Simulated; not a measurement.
# Na3YCl6: the cell at several levels of theory

One table from this session's results is given with a row withheld; the runs are named, their logs left out.

The runs shown are made with an electronic-structure code. PAW datasets, plane waves, zero pressure. The values are computed, spin-unpolarised, and not measurements.

## Starting point

The symmetry is R-3 (No. 148, trigonal); conventional cell a = 7.024 Å, c = 18.582 Å, 26.46 Å³ an atom. Around Na lie 6 Cl at 2.74–2.96 Å; around Na lie 6 Cl at 2.79 Å; around Y lie 6 Cl at 2.64 Å; around Cl lie 1 Y at 2.64 Å and 3 Na at 2.74–2.96 Å.

The structure in full:

```cif
data_structure
_symmetry_space_group_name_H-M 'P 1'
_symmetry_Int_Tables_number 1
_cell_length_a 7.4032
_cell_length_b 7.4032
_cell_length_c 7.4032
_cell_angle_alpha 56.636
_cell_angle_beta 56.636
_cell_angle_gamma 56.636
_cell_volume 264.61
loop_
_atom_site_label
_atom_site_type_symbol
_atom_site_fract_x
_atom_site_fract_y
_atom_site_fract_z
_atom_site_occupancy
Na1 Na 0.80075 0.80075 0.80075 1
Na2 Na 0.50000 0.50000 0.50000 1
Na3 Na 0.19925 0.19925 0.19925 1
Y1 Y 0.00000 0.00000 0.00000 1
Cl1 Cl 0.22196 0.62731 0.89065 1
Cl2 Cl 0.89065 0.22196 0.62731 1
Cl3 Cl 0.62731 0.89065 0.22196 1
Cl4 Cl 0.37269 0.10935 0.77804 1
Cl5 Cl 0.10935 0.77804 0.37269 1
Cl6 Cl 0.77804 0.37269 0.10935 1
```

The first run:

The input, input.yaml:

```yaml
crystal:
  lattice:
    - [3.5117930625, 2.02753467, 6.1938529458]
    - [-3.5117930625, 2.02753467, 6.1938529458]
    - [0.0, -4.05506934, 6.1938529458]
  atoms:
    - { symbol: Na, position: [0.80074757, 0.80074757, 0.80074757] }
    - { symbol: Na, position: [0.5, 0.5, 0.5] }
    - { symbol: Na, position: [0.19925243, 0.19925243, 0.19925243] }
    - { symbol: "Y", position: [0.0, 0.0, 0.0] }
    - { symbol: Cl, position: [0.22195533, 0.62730978, 0.89064587] }
    - { symbol: Cl, position: [0.89064587, 0.22195533, 0.62730978] }
    - { symbol: Cl, position: [0.62730978, 0.89064587, 0.22195533] }
    - { symbol: Cl, position: [0.37269022, 0.10935413, 0.77804467] }
    - { symbol: Cl, position: [0.10935413, 0.77804467, 0.37269022] }
    - { symbol: Cl, position: [0.77804467, 0.37269022, 0.10935413] }
kpoints:
  mp_grid: { grid: [4, 4, 4] }
hamiltonian:
  xc: pbe
scf:
  occupations: { method: fermi_dirac, width: 0.02 }
relax:
  f_tol: 0.005
  cell: {}
```

Started as:

```console
$ dft run input.yaml --threads 4 --pin off --max-ram 7372MiB --backend cpu --events-out ev --progress --plain --runs-dir out
```

Steps of the session up to this table: PBE: cell and atoms; Relaxation with r2SCAN; PBEsol: cell and atoms; Relaxing with LDA.

One table of the session follows, with a row left open; its other results are not shown here.

It belongs to the step «The cells side by side». 

| level | a (Å) | c (Å) | volume (Å³/atom) |
| --- | --- | --- | --- |
| PBE | 7.123 | 18.864 | 27.626 |
| r2SCAN | ? | ? | ? |
| PBEsol | 7.030 | 18.495 | 26.383 |
| LDA | 6.829 | 18.255 | 24.576 |

Estimate the missing values for r2SCAN.

As computed: a (Å): 7.004; c (Å): 18.751; volume (Å³/atom): 26.555. In the column «a (Å)» it lies between LDA (6.829) and PBEsol (7.030).

LDA gives the smallest cell and PBE the largest; they differ by 12.4 % in volume, a mean of 4.0 % in length.

Wall times with 10 atoms in the input: PBEsol relaxation, 7.4 s; PBE relaxation, 7.6 s; LDA relaxation, 11 s; r2SCAN relaxation, 23 s. They ran on 4 threads of Intel Xeon 6975P-C (Granite Rapids). This isn't a like-for-like benchmark. The hosts were shared with other jobs. The program was a development build.
